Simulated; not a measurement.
# BaH2 with Na replacing Ba: do the settings matter for the field gradients?

Cell: a supercell of BaH2 (space group Pnma) built from a COD entry, with all atoms left at the host's positions.

Space group Cm (No. 8); a = 13.5840, b = 8.3360, c = 10.3865 Å, β = 130.84°.

| site | Wyckoff | site symmetry | x | y | z |
| --- | --- | --- | --- | --- | --- |
| Na | 2a | m | 0.0505 | 0.5000 | 0.1114 |
| Ba2 | 2a | m | 0.5505 | 0.5000 | 0.1114 |
| Ba3 | 4b | 1 | 0.8108 | 0.2500 | 0.6114 |
| Ba5 | 2a | m | 0.4392 | 0.0000 | 0.3886 |
| Ba6 | 2a | m | 0.4392 | 0.5000 | 0.3886 |
| Ba7 | 4b | 1 | 0.6995 | 0.2500 | 0.8886 |
| H9 | 2a | m | 0.0165 | 0.0000 | 0.8260 |
| H10 | 2a | m | 0.0165 | 0.5000 | 0.8260 |
| H11 | 4b | 1 | 0.5595 | 0.2500 | 0.3260 |
| H13 | 2a | m | 0.6905 | 0.0000 | 0.6740 |
| H14 | 2a | m | 0.6905 | 0.5000 | 0.6740 |
| H15 | 4b | 1 | 0.2335 | 0.2500 | 0.1740 |
| H17 | 2a | m | 0.8453 | 0.5000 | 0.0865 |
| H18 | 2a | m | 0.3453 | 0.5000 | 0.0865 |
| H19 | 4b | 1 | 0.4913 | 0.2500 | 0.5865 |
| H21 | 2a | m | 0.2588 | 0.5000 | 0.4135 |
| H22 | 2a | m | 0.7588 | 0.5000 | 0.4135 |
| H23 | 4b | 1 | 0.9048 | 0.2500 | 0.9135 |

One atom of each set is listed; the run and its k-mesh use a cell of 24 atoms with edges of 8.89, 10.39, 7.97 Å.

Reference run. The numbers come from a DFT calculation (PBE, plane waves and PAW, scalar-relativistic, collinear spin, 420 eV cutoff, Γ-centred 3×3×3 k-points, Fermi–Dirac smearing 0.01 eV). Start moments as typed (μB): 1 on each Na, none on the rest.

**Question.** The input is changed as follows: `total_charge`: not typed → 4; `scf.max_iter`: not typed → 75. What happens to V_zz (10²¹ V/m²) and η?

**Answer.** 

```tsv
site	V_zz reference	η reference	V_zz changed	η changed
Na	-0.39	0.10	-0.36	0.24
Ba2	-6.02	0.57	-5.12	0.95
Ba3	-7.42	0.34	-4.79	0.53
Ba5	-6.66	0.18	-6.94	0.41
Ba6	-6.09	0.35	-8.76	0.35
Ba7	-7.14	0.27	-6.80	0.32
H9	0.021	0.48	0.017	0.04
H10	-0.070	0.11	-0.077	0.12
H11	-0.056	0.48	-0.061	0.30
H17	0.16	0.73	0.16	0.62
H19	0.10	0.28	0.11	0.42
H21	-0.043	0.84	0.053	0.49
```

The largest change of V_zz along a kept axis is on Ba6, from -6.09 to -8.76. In per cent, |V_zz| changes by -35 to +44 on Ba (all sites that start above 2). Where |V_zz| stays above 0.1 and the axes keep their order, η moves most on Ba2, from 0.57 to 0.95. On Ba5, Ba6 V_xx and V_yy change places (or their axes turn by over 50°), so the two values of η hide a larger change. On H21 the largest principal value lies along another axis in the second run, so the two V_zz can't be compared directly. The table leaves out 6 of the 18 sites, with |V_zz| up to 0.14; their tensors move by 0.02 at most along any direction. The statements above cover all sites. The changed cell holds a charge of +4 on a uniform background, so it isn't the same centre. The absolute magnetisation of the cell goes from 0.6 to 5.0 μB. SCF iterations: 19 and 28. The changed input holds a charge that the system can't hold, so its numbers aren't properties of the crystal.

On the reference run: The defect repeats with the cell of 24 atoms, so it feels its images: sites between two images don't show the values beside a lone defect, and zeros or small values of η there can come from the images' arrangement. Ba and H carry a gradient in the pure host already, so the values there aren't the defect's effect alone. The defect cell has no gap above 0.1 eV on its mesh, so the values can hang on the smearing and the k-mesh. Without spin–orbit coupling (the program notes it for Ba) the gradients can shift by some per cent, and by up to a factor of two, as the program warns. The run lost most of its start moments on Na; a state with other moments may lie lower. The neighbours have not yet relaxed around the defect (largest force 0.38 eV/Å), so a real crystal will differ.

Cost: of two timed runs behind this (inputs of 24 atoms), the shorter took 1.9 min of wall time and the longer 2 min, on one thread of Intel Xeon Platinum 8488C (Sapphire Rapids). Launch command: `dft run input.yaml --threads 1 --pin off --max-ram 3072MiB --backend cpu --events-out ev --progress --plain --runs-dir out`. The machines were shared with other jobs. The program was a development build.
